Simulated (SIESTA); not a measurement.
# NbAl3 under changes of volume

One of the cells (15.774 Å³/atom); the others are scaled copies at fixed shape and fractional positions:

```
CELL_PARAMETERS angstrom
-1.91698 1.91698 4.29245
1.91698 -1.91698 4.29245
1.91698 1.91698 -4.29245
ATOMIC_POSITIONS crystal
Nb 0.00000 0.00000 0.00000
Al 0.25000 0.75000 0.50000
Al 0.75000 0.25000 0.50000
Al 0.50000 0.50000 0.00000
```

The cell comes from a database or a generator and needn't be the stable form of this composition.

* Program: SIESTA 5.4.2
* Functional: PBEsol
* Potentials or basis: PseudoDojo 0.4 standard (PBEsol files)
* Basis: DZP (energy shift 0.003 Ry; two zetas on semicore shells)
* Grid cutoff: 800 Ry
* Energy shift: 0.003 Ry
* k mesh: 10 × 10 × 10
* Occupations: fermi-dirac, width 0.05 eV
* Spin: no spin polarisation

| volume (Å³/atom) | energy over the lowest point (meV/atom) | pressure (GPa) |
| --- | --- | --- |
| 14.828 | ? | ? |
| 15.143 | 7.64 | 5.0 |
| 15.459 | 0.94 | 1.9 |
| 15.774 | 0.00 | -0.9 |
| 16.089 | 4.27 | -3.4 |
| 16.405 | 13.20 | -5.6 |

What does the run at 14.828 Å³/atom give?

Energy over the lowest point 20.71 meV/atom; pressure 8.4 GPa.

Worked out: A Birch-Murnaghan fit of order 3 (a polynomial in V^(-2/3)) to the other rows has its minimum at 15.67 Å³/atom with B0 = V·E''(V) = 136 GPa and B' = 4.3 at fixed shape and positions, which overstates the stiffness. It gives 20.75 meV/atom at 14.828 Å³/atom, against the run's 20.71, and -dE/dV = 8.4 GPa, against 8.4.

Energies are extrapolated to zero smearing.

Caveats: the basis of atomic orbitals isn't converged, which shifts pressures, moduli and gaps.

Timing: 6 timed runs behind this (PBEsol single point; inputs of 4 atoms) needed 5.1 to 6.2 min of wall time each (median 5.5 min), on one thread of Intel Xeon Platinum 8488C (Sapphire Rapids). Launch command of the longest: `siesta NbAl3.fdf > NbAl3.out 2>&1`. The hosts were shared with other jobs, which can slow a run.
